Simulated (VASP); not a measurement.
CaSi3Ir, 5 atoms in the cell. It takes space group I4mm (No. 107, tetragonal). The conventional cell has a = 4.189 Å, b = 4.189 Å, c = 9.887 Å, α = 90.00°, β = 90.00°, γ = 90.00°. Ir (site symmetry 4mm) has 5 Si at 2.35 to 2.37 Å as nearest neighbours. Ca (site symmetry 4mm) is surrounded by 12 Si at 3.10 to 3.31 Å and 5 Ir at 3.30 to 3.49 Å. Around Si (site symmetry 2mm) lie 2 Ir at 2.37 Å and 2 Si at 2.57 Å. Si (site symmetry 4mm) has 1 Ir at 2.35 Å and 4 Si at 2.57 Å as nearest neighbours. The cell is a database's computed one.

```yaml
Program: VASP 6.6.1
Task: band structure
Functional: LDA
Potentials_or_basis: VASP PAW LDA potentials, release 64 (Ir, Ca_sv, Si)
Cutoff: 520 eV
k_mesh: 7 × 7 × 7
Occupations: fermi-dirac, width 0.05 eV
Spin: no spin polarisation
Further_INCAR_settings: ALGO = Normal; EDIFF = 1e-06; NBANDS = 24
```

Potentials or basis: VASP PAW LDA potentials, release 64 (Ir, Ca_sv, Si).

Launch:

```console
$ cat potpaw_LDA.64/Ir/POTCAR potpaw_LDA.64/Ca_sv/POTCAR potpaw_LDA.64/Si/POTCAR > POTCAR
$ cp INCAR.step1 INCAR
$ cp KPOINTS.step1 KPOINTS
$ mpirun -np 1 vasp_std > vasp.out
$ cp INCAR.step2 INCAR
$ cp KPOINTS.step2 KPOINTS
$ mpirun -np 1 vasp_std > vasp.out
```

Hardware: 1 thread of AMD EPYC 9R45 (Zen 5), on a shared host.

Estimate the wall time of this run.

Wall time 4.7 min on 1 thread of AMD EPYC 9R45 (Zen 5) (shared host), peak memory 0.37 GiB. Counts: scf iterations 8, k points 110.
